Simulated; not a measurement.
**Diffusion barrier of Ag in ZnS**

Aim: the barrier when interstitial Ag hops to an equivalent place in ZnS, in a supercell of 16 host sites with charge +1. The ends are relaxed and joined by a climbing-image nudged elastic band.

Program: an electronic-structure code. Level of theory: DFT PBE, scalar-relativistic, plane waves, PAW. These are calculated values, not measurements.

1 further run of the same task is left out (set aside as unsound or not needed).

## 1. The starting structure

It takes space group F-43m (No. 216, cubic). The conventional cell has a = 5.442 Å, b = 5.442 Å, c = 5.442 Å, α = 90.00°, β = 90.00°, γ = 90.00°. Around Zn (site symmetry -43m) lie 4 S at 2.36 Å. Around S (site symmetry -43m) lie 4 Zn at 2.36 Å.

Coordinates:

```
Zn S
1.0
     0.00000    2.72115    2.72115
     2.72115    0.00000    2.72115
     2.72115    2.72115    0.00000
Zn S
1 1
Direct
  0.00000 0.00000 0.00000
  0.25000 0.25000 0.25000
```

It goes back to an entry of the Materials Project.

It is the result of an earlier relaxation at this level (volume 20.15 Å³/atom; gap on the mesh: 2.02 eV).

## 2. The defect cell, relaxed

The supercell's rows are 0 -2 2; 0 0 2; -2 0 2 in vectors of the relaxed cell. Atom 17 is the Ag that will move.

File input.yaml:

```yaml
crystal:
  lattice:
    - [0.0, 5.4423087484, -5.4423087484]
    - [5.4423087484, 5.4423087484, 0.0]
    - [5.4423087484, 0.0, -5.4423087484]
  atoms:
    - { symbol: Zn, position: [0.5, 0.5, 0.0] }
    - { symbol: Zn, position: [0.5, 0.0, 0.0] }
    - { symbol: Zn, position: [1.0, 0.5, 0.0] }
    - { symbol: Zn, position: [1.0, 0.0, 0.0] }
    - { symbol: Zn, position: [0.5, 0.5, 0.5] }
    - { symbol: Zn, position: [0.5, 0.0, 0.5] }
    - { symbol: Zn, position: [1.0, 0.5, 0.5] }
    - { symbol: Zn, position: [1.0, 0.0, 0.5] }
    - { symbol: S, position: [0.375, 0.375, 0.375] }
    - { symbol: S, position: [0.375, 0.875, 0.375] }
    - { symbol: S, position: [0.875, 0.375, 0.375] }
    - { symbol: S, position: [0.875, 0.875, 0.375] }
    - { symbol: S, position: [0.375, 0.375, 0.875] }
    - { symbol: S, position: [0.375, 0.875, 0.875] }
    - { symbol: S, position: [0.875, 0.375, 0.875] }
    - { symbol: S, position: [0.875, 0.875, 0.875] }
    - { symbol: Ag, position: [0.6213547712, 0.1075028702, 0.6463984139] }
total_charge: 1
basis:
  ecutwfc: 420
  xc_grid: 2
kpoints:
  mp_grid: { grid: [2, 2, 2], shift: [0.0, 0.0, 0.0] }
hamiltonian:
  xc: pbe
scf:
  occupations: { method: gaussian, width: 0.02 }
output:
  forces: true
  stress: false
  eigenvalues: true
relax:
  adjacent_minimum: "off"
  f_tol: 0.02
  max_steps: 60
```

The run is started by

```sh
> dft run input.yaml --threads 4 --pin off --max-ram 10240MiB --backend cpu --events-out ev --progress --plain --runs-dir out
```

What it wrote (excerpt; [...] marks lines left out):

```text
Warning: RAYON_NUM_THREADS=4 ignored (pool sized by the plan → 4); use --threads N
[...]
Pseudopotentials: kind: paw
Pseudopotential: Zn, paw, valence charge 12, recommended cutoff 420 eV (normal), Zn.paw
Pseudopotential: S, paw, valence charge 6, recommended cutoff 420 eV (normal), S.paw
Pseudopotential: Ag, paw, valence charge 19, recommended cutoff 420 eV (normal), Ag.paw
Functional definition: PBE
[...]
Crystal: 17 atoms, lattice volume = 322.388 Å³
Basis set: ecut = 420 eV, 6231 PW (Γ), exchange–correlation on 108×108×108 points (8 copies of the dense FFT grid, shifted against one another)
Bands: 98, of which v1, the nominal top of the filled ones, is band 81 counted from 1 (80 counted from 0)
Symmetry: 1 space group operations
Space group: P1 (ITA 1), of the structure as read, at distance tolerance 6.9e-5 Å
k-points: 8
[...]
SCF iter   1: F=—  HF=-41377.268988 eV  |F-HF|=—  |Δ(HF+E_count)|=         —  Δρ=2.92e-2  dr2=2.26e0  ethr=1.77e-3  ⟨swp⟩=6.6  Hψ=3159  notcnv=0  defer=30
[...]
relax step   1: F+E_penalty+E_count = -41376.52359357 eV  Δ(F+E_penalty+E_count) = +0.000e0 eV  max|allowed force component| = 2.514e0 eV/Å  Δτ_max = 0.0000 Å  (8 SCF iters, dr2 threshold 1.00e-5 eV, accepted)
[...]
relax step   4: F+E_penalty+E_count = -41377.40154217 eV  Δ(F+E_penalty+E_count) = -9.054e-6 eV  max|allowed force component| = 2.300e-2 eV/Å  Δτ_max = 0.0000 Å  (5 SCF iters, accepted)
[...]
relax step   5: F+E_penalty+E_count = -41377.40254363 eV  Δ(F+E_penalty+E_count) = -1.001e-3 eV  max|allowed force component| = 4.062e-3 eV/Å  Δτ_max = 0.0369 Å  (7 SCF iters, accepted)
[...]
SCF iter   2: F=—  HF=-41377.402706 eV  |F-HF|=—  |Δ(HF+E_count)|=   6.07e-4  Δρ=6.44e-4  dr2=4.69e-4  ethr=1.27e-6  ⟨swp⟩=2.2  Hψ=1374  notcnv=0  defer=72
```

## 3. The output, continued: Ag interstitial, charge +1, atoms relaxed

Output, continued (excerpt; [...] marks lines left out):

```text
SCF iter   3: F=—  HF=-41377.402629 eV  |F-HF|=—  |Δ(HF+E_count)|=   7.78e-5  Δρ=1.06e-4  dr2=2.43e-5  ethr=2.90e-7  ⟨swp⟩=2.0  Hψ=1275  notcnv=0  defer=72
[...]
SCF iter   6: F=-41377.402609 eV  HF=-41377.402609 eV  |F-HF|=4.07e-9  |Δ(HF+E_count)|=   2.10e-7  Δρ=3.55e-6  dr2=3.70e-8  ethr=6.17e-11  ⟨swp⟩=11.1  Hψ=3494  notcnv=0
[...]
relax step   6: F+E_penalty+E_count = -41377.40260893 eV  Δ(F+E_penalty+E_count) = -6.530e-5 eV  max|allowed force component| = 9.737e-3 eV/Å  Δτ_max = 0.0230 Å  (6 SCF iters, accepted)
SCF converged after 6 iterations
Free energy (F): -41377.402609 eV
[...]
E sigma→0 (E₀):  -41377.402609 eV
Fermi energy:    7.407320 eV
[...]
--- Forces (eV/Å), atoms counted from 1 ---
  atom   1  Zn     0.00044248     0.00149272     0.00158526
  atom   2  Zn    -0.00092576    -0.00261519    -0.00219013
  atom   3  Zn     0.00014346     0.00140247     0.00148955
[...]
    - { symbol: Zn, position: [0.9979167310811043, 0.49700270086435927, 0.5069374624612624] }
    - { symbol: Zn, position: [1.020605255874584, -0.007834417473838173, 0.49427840348889285] }
    - { symbol: S, position: [0.3711858745018589, 0.37761621387432076, 0.3729128152329363] }
    - { symbol: S, position: [0.37482529600207903, 0.874394735517429, 0.375835864876076] }
    - { symbol: S, position: [0.8781005272775654, 0.3775848031450324, 0.37289531654373775] }
    - { symbol: S, position: [0.8782544932731857, 0.8702426777513343, 0.3730907809603894] }
    - { symbol: S, position: [0.3711608718259799, 0.3778304938966195, 0.8795876632231564] }
    - { symbol: S, position: [0.3714170288041251, 0.870211195882536, 0.8797589148958681] }
    - { symbol: S, position: [0.8749031385979217, 0.3734454776700772, 0.8764687700897945] }
    - { symbol: S, position: [0.8784369472713648, 0.8701844993819848, 0.879734279635645] }
    - { symbol: Ag, position: [0.6248073639193709, 0.12445936552113368, 0.6258232637596314] }
```

Wall time 54 s (4 threads of Intel Xeon at 2.50GHz (Skylake/Cascade Lake), shared host); peak memory 1.1 GiB.

Relaxation path:

| step | energy from step 1 (eV/cell) | largest force component (eV/Å) |
| --- | --- | --- |
| 1 | 0.0000 | 2.5135 |
| 2 | -0.7619 | 0.8530 |
| 3 | -0.8779 | 0.0226 |
| 4 | -0.8779 | 0.0230 |
| 5 | -0.8789 | 0.0041 |
| 6 | -0.8790 | 0.0097 |

Step 1 is the start. Step 4 solves the same geometry again.

Largest move: Ag17, 0.15 Å.

## 4. A run with other settings

File input.yaml:

```yaml
crystal:
  lattice:
    - [0.0, 5.4423087484, -5.4423087484]
    - [5.4423087484, 5.4423087484, 0.0]
    - [5.4423087484, 0.0, -5.4423087484]
  atoms:
    - { symbol: Zn, position: [0.5053141296, 0.4969277981, -0.000391432] }
    - { symbol: Zn, position: [0.4929372339, -0.0077093511, 0.0216399125] }
    - { symbol: Zn, position: [0.9978973436, 0.4969137874, -0.0004086356] }
    - { symbol: Zn, position: [0.9980752502, 0.0038564987, -0.0002390496] }
    - { symbol: Zn, position: [0.492731775, 0.5201926414, 0.4941650694] }
    - { symbol: Zn, position: [0.4927855105, -0.0078162504, 0.4943090141] }
    - { symbol: Zn, position: [0.9979167311, 0.4970027009, 0.5069374625] }
    - { symbol: Zn, position: [1.0206052559, -0.0078344175, 0.4942784035] }
    - { symbol: S, position: [0.3711858745, 0.3776162139, 0.3729128152] }
    - { symbol: S, position: [0.374825296, 0.8743947355, 0.3758358649] }
    - { symbol: S, position: [0.8781005273, 0.3775848031, 0.3728953165] }
    - { symbol: S, position: [0.8782544933, 0.8702426778, 0.373090781] }
    - { symbol: S, position: [0.3711608718, 0.3778304939, 0.8795876632] }
    - { symbol: S, position: [0.3714170288, 0.8702111959, 0.8797589149] }
    - { symbol: S, position: [0.8749031386, 0.3734454777, 0.8764687701] }
    - { symbol: S, position: [0.8784369473, 0.8701844994, 0.8797342796] }
    - { symbol: Ag, position: [0.6248073639, 0.1244593655, 0.6258232638] }
total_charge: 1
basis:
  ecutwfc: 420
  xc_grid: 2
kpoints:
  mp_grid: { grid: [2, 2, 2], shift: [0.0, 0.0, 0.0] }
hamiltonian:
  xc: pbe96
scf:
  occupations: { method: gaussian, width: 0.02 }
  max_iter: 100
output:
  forces: true
  eigenvalues: true
```

The run is started by

```sh
> dft run input.yaml --threads 4 --pin off --max-ram 10240MiB --backend cpu --events-out ev --progress --plain --runs-dir out
```

What it wrote:

```text
Error: YAML parse error: error: line 31 column 7: hamiltonian.xc: unknown variant `pbe96`, expected one of `lda`, `lda-pw`, `pw92`, `pbe`, `pbesol`, `rpbe`, `revpbe`, `blyp`, `pbe0`, `revpbe0`, `b3lyp`, `b3lyp5`, `hse06`, `wpbeh`, `hiss`, `lc_wpbe`, `cam_b3lyp`, `hf`, `r2scan`, `r2scanh`, `r2scan0`, `r2scan50`
  --> <input>:31:7
   |
29 |   mp_grid: { grid: [2, 2, 2], shift: [0.0, 0.0, 0.0] }
30 | hamiltonian:
31 |   xc: pbe96
   |       ^ hamiltonian.xc: unknown variant `pbe96`, expected one of `lda`, `lda-pw`, `pw92`, `pbe`, `pbesol`, `rpbe`, `revpbe`, `blyp`, `pbe0`, `revpbe0`, `b3lyp`, `b3lyp5`, `hse06`, `wpbeh`, `hiss`, `lc_wpbe`, `cam_b3lyp`, `hf`, `r2scan`, `r2scanh`, `r2scan0`, `r2scan50`
32 | scf:
33 |   occupations: { method: gaussian, width: 0.02 }
   |
```

It took 0.07 s on 4 threads of Intel Xeon at 2.50GHz (Skylake/Cascade Lake), shared host; peak memory 0.027 GiB.

## 5. Why it ended so

The program refused the input before any cycle. Its message: «line 31 column 7: hamiltonian.xc: unknown variant `pbe96`, expected one of `lda`, `lda-pw`, `pw92`, `pbe`, `pbesol`, `rpbe`, `revpbe`, `blyp`, ...»

Look at the input: hamiltonian.xc is pbe96. The method's name matches nothing in the program's list.

Fix: set hamiltonian.xc to pbe. Any name on the list would pass the check; a listed functional of a like name need not be the same functional.

## 6. Nudged elastic band, a jump of 3.82 Å

The first end is the relaxed cell above; the second is its image under a symmetry operation of the host.

File input.yaml:

```yaml
crystal:
  lattice:
    - [0.0, 5.4423087484, -5.4423087484]
    - [5.4423087484, 5.4423087484, 0.0]
    - [5.4423087484, 0.0, -5.4423087484]
  atoms:
    - { symbol: Zn, position: [0.5073181389, 0.4999625486, -7.61912e-05] }
    - { symbol: Zn, position: [0.4949412432, -0.0046746005, 0.0219551534] }
    - { symbol: Zn, position: [0.9999013529, 0.499948538, -9.33948e-05] }
    - { symbol: Zn, position: [1.0000792596, 0.0068912493, 7.61912e-05] }
    - { symbol: Zn, position: [0.4947357844, 0.5232273919, 0.4944803102] }
    - { symbol: Zn, position: [0.4947895199, -0.0047814999, 0.494624255] }
    - { symbol: Zn, position: [0.9999207404, 0.5000374514, 0.5072527033] }
    - { symbol: Zn, position: [1.0226092652, -0.0047996669, 0.4945936443] }
    - { symbol: S, position: [0.3731898839, 0.3806509644, 0.3732280561] }
    - { symbol: S, position: [0.3768293054, 0.8774294861, 0.3761511057] }
    - { symbol: S, position: [0.8801045366, 0.3806195537, 0.3732105574] }
    - { symbol: S, position: [0.8802585026, 0.8732774283, 0.3734060218] }
    - { symbol: S, position: [0.3731648812, 0.3808652444, 0.8799029041] }
    - { symbol: S, position: [0.3734210382, 0.8732459464, 0.8800741557] }
    - { symbol: S, position: [0.876907148, 0.3764802282, 0.8767840109] }
    - { symbol: S, position: [0.8804409566, 0.8732192499, 0.8800495205] }
    - { symbol: Ag, position: [0.6268113733, 0.1274941161, 0.6261385046] }
total_charge: 1
basis:
  ecutwfc: 420
  xc_grid: 2
kpoints:
  mp_grid: { grid: [2, 2, 2], shift: [0.0, 0.0, 0.0] }
hamiltonian:
  xc: pbe
scf:
  occupations: { method: gaussian, width: 0.02 }
output:
  forces: true
neb:
  images: 5
  f_tol: 0.05
  max_iterations: 70
  order_check: false
  final_atoms:
    - { symbol: Zn, position: [0.494624255, 0.4947895199, 0.015367725] }
    - { symbol: Zn, position: [0.5072527033, -7.92596e-05, -0.0072108951] }
    - { symbol: Zn, position: [0.9999238088, 0.5073181389, -0.0072044964] }
    - { symbol: Zn, position: [1.0000761912, 7.92596e-05, -0.0070467] }
    - { symbol: Zn, position: [0.4944803102, 0.4947357844, 0.4875565134] }
    - { symbol: Zn, position: [0.4945936443, 0.0226092652, 0.4875967574] }
    - { symbol: Zn, position: [1.0219551534, 0.4949412432, 0.4877782039] }
    - { symbol: Zn, position: [0.9999066052, -9.86471e-05, 0.5002435039] }
    - { symbol: S, position: [0.3761511057, 0.3768293054, 0.3695901029] }
    - { symbol: S, position: [0.3732105574, 0.8801045366, 0.3660653523] }
    - { symbol: S, position: [0.8799029041, 0.3731648812, 0.3660669703] }
    - { symbol: S, position: [0.8800495205, 0.8804409566, 0.366290273] }
    - { symbol: S, position: [0.3732280561, 0.3731898839, 0.8729310957] }
    - { symbol: S, position: [0.3734060218, 0.8802585026, 0.8730580473] }
    - { symbol: S, position: [0.8800741557, 0.3734210382, 0.8732588597] }
    - { symbol: S, position: [0.8767840109, 0.876907148, 0.8698286129] }
    - { symbol: Ag, position: [0.6261385046, 0.6268113733, 0.6195560061] }
```

The run is started by

```sh
> dft run input.yaml --threads 4 --pin off --max-ram 10240MiB --backend cpu --events-out ev --progress --plain --runs-dir out
```

What it wrote (excerpt; [...] marks lines left out):

```text
Warning: neb: disabling space-group detection — the band's intermediate images generally break the endpoint symmetry, so no spatial operation reduces the k-mesh or symmetrises the density, except that a semilocal band can use its path's symmetry ahead of convergence; time reversal is [...]
Warning: RAYON_NUM_THREADS=4 ignored (pool sized by the plan → 4); use --threads N
[...]
[... 5 set-up lines as earlier in the session ...]
[...]
parallel-image band execution: 4 concurrent image workers
NEB image 0
Crystal: 17 atoms, lattice volume = 322.388 Å³
Basis set: ecut = 420 eV, 6231 PW (Γ), exchange–correlation on 108×108×108 points (8 copies of the dense FFT grid, shifted against one another)
Bands: 98, of which v1, the nominal top of the filled ones, is band 81 counted from 1 (80 counted from 0)
[... 1 set-up line as earlier in the session ...]
k-points: 8
[...]
SCF iter   1: F=—  HF=-41378.149548 eV  |F-HF|=—  |Δ(HF+E_count)|=         —  Δρ=2.95e-2  dr2=2.24e0  ethr=1.77e-3  ⟨swp⟩=6.6  Hψ=3110  notcnv=0  defer=22
[...]
NSCF: frozen V_eff on 8 k-points
NEB image 6
[...]
NSCF: frozen V_eff on 8 k-points
NEB end point (image 0): max|allowed force component| = 9.701e-3 eV/Å (the criterion of neb.relax_end_points is 1.000e-2)
NEB end point (image 6): max|allowed force component| = 9.702e-3 eV/Å (the criterion of neb.relax_end_points is 1.000e-2)
NEB image 1
[...]
NEB image 2
[...]
SCF iter   8: F=—  HF=-41364.342895 eV  |F-HF|=—  |Δ(HF+E_count)|=   1.39e-5  Δρ=3.85e-5  dr2=8.53e-6  ethr=5.47e-8  ⟨swp⟩=2.0  Hψ=1275  notcnv=0  defer=68
```

[end of part 1 of 2]
